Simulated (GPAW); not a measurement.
# Nb3Si in GPAW: convergence with convergence criteria

Crystal: Nb3Si.

```
Nb Si
1.0
     4.22000    0.00000    0.00000
     0.00000    4.22000    0.00000
     0.00000    0.00000    4.22000
Nb Si
3 1
Cartesian
  2.1100 2.1100 0.0000
  2.1100 0.0000 2.1100
  0.0000 2.1100 2.1100
  0.0000 0.0000 0.0000
```

- Program: GPAW 26.7.0
- Task: convergence study
- Functional: PBE
- Potentials or basis: GPAW PAW data sets (gpaw-data 1.2.1)
- Cutoff: 600 eV
- Basis: pw
- k mesh: 6 × 6 × 6
- Occupations: fermi-dirac, width 0.05 eV
- Spin: no spin polarisation

These are the settings of the first run; the series varies convergence criteria, with any setting tied to it.

Hardware: 1 thread of Arm Neoverse V1 (shared host).

```tsv
convergence criteria	energy less the tightest run, at zero smearing (meV/atom)	SCF cycles	CPU time (s)	peak memory (GiB)
density=0.001 energy=0.01 eigenstates=0.0001	0.00	8	30	0.19
default	0.00	9	35	0.19
density=1e-05 energy=1e-05	0.00	10	37	0.19
density=1e-05 forces=0.0001	0.00	11	38	0.2
density=1e-06 energy=1e-06 eigenstates=1e-10	0.00	11	40	0.2
```

Against the tightest run, the energy stays within 1 meV/atom from density=0.001 energy=0.01 eigenstates=0.0001 on. The tightest run that finished is the yardstick and may itself not be fully converged.
